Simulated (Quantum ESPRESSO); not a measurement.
Runs of Quantum ESPRESSO 7.5 on MnPt. The structure is tetragonal, space group P4/mmm (No. 123). Conventional cell: a = 2.830 Å, b = 2.830 Å, c = 3.660 Å, α = 90.00°, β = 90.00°, γ = 90.00°. Pt (site symmetry 4/mmm) has 8 Mn at 2.71 Å and 4 Pt at 2.83 Å as nearest neighbours. Around Mn (site symmetry 4/mmm) lie 8 Pt at 2.71 Å and 4 Mn at 2.83 Å. 

| U | gap on the mesh (eV) | pressure (GPa) | moment (μB) |
| --- | --- | --- | --- |
| Mn d U = 5 eV, Pt d U = 5 eV | none | 0.0 | 4.84 |
| Mn d U = 1 eV, Pt d U = 1 eV | none | 0.0 | (a) |
| Mn d U = 3 eV, Pt d U = 3 eV | none | 0.0 | 4.74 |
| Mn d U = 6 eV, Pt d U = 6 eV | none | 0.0 | 4.86 |
| Mn d U = 8 eV, Pt d U = 8 eV | none | 0.0 | 4.86 |

Alike in all rows: task relaxation of cell and atoms; level PBEsol+U; potentials or basis GBRV 1.5 PBEsol; spin collinear, ferromagnetic start; cell relaxed to 0.3 kbar; k mesh 5 × 5 × 4; cutoff (eV) 612; smearing fermi-dirac 0.05 eV; the mesh is coarse, so values aren't converged.

Task: Estimate the missing entries.

Result: (a) 4.50.

Caveats: all runs use coarse meshes; the U is typed as a test and isn't derived for this compound.

A k mesh can miss the band edges, and the runs leave out spin-orbit coupling on Pt.

A gap of «none» marks a metal or a gap under the smearing width.

Time and hardware: 5 timed runs behind this (PBEsol+U cell relaxation; inputs of 2 atoms) took 76 s to 1.7 min of wall time each (median 99 s), on 2 MPI ranks of Arm Neoverse V1. Launch command: `OMP_NUM_THREADS=1 mpirun -n 2 pw.x -nk 2 -in pw.in > pw.out`. The hosts were shared with other jobs, which can slow a run.
